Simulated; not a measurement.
ZnGaAsSe (R3m) from a database of computed structures, relaxed with r2SCAN. Space group R3m (No. 160), trigonal; a = 4.003 Å, c = 19.700 Å in the conventional setting, 22.78 Å³ an atom. Zn is surrounded by 1 As at 2.43 Å and 3 Se at 2.48 Å; Ga is surrounded by 3 As at 2.44 Å and 1 Se at 2.47 Å; As is surrounded by 1 Zn at 2.43 Å and 3 Ga at 2.44 Å; Se is surrounded by 1 Ga at 2.47 Å and 3 Zn at 2.48 Å.

The questions ask for values computed with a PAW code on this geometry. Calculated for a static, non-magnetic cell.

**Question.** Is there a gap with PBE, and of what kind?

**Answer.** PBE gives a direct gap of 0.77 eV at Γ.

**Question.** Estimate the gap with LDA on 8×8×8.

**Answer.** The LDA gap is direct at Γ: 0.54 eV. The gap differs by -0.23 eV from PBE's.

**Question.** Estimate the gap with PBE+SOC on 8×8×8.

**Answer.** With PBE+SOC the gap is 0.66 eV and direct, at Γ. The gap differs by -0.11 eV from PBE's.

**Question.** What does r2SCAN give for the gap (8×8×8 mesh)?

**Answer.** The r2SCAN gap is direct at Γ: 1.28 eV. The gap differs by +0.51 eV from PBE's.

**Question.** Roughly how does the cost of the LDA run (8×8×8) compare with r2SCAN's (8×8×8)?

**Answer.** About 0.4 times as much (20 core-seconds against 50 core-seconds, on 2 threads of Intel(R) Xeon(R) Platinum 8488C (Sapphire Rapids), with other jobs on the host).

Only the levels marked +SOC include spin-orbit coupling.
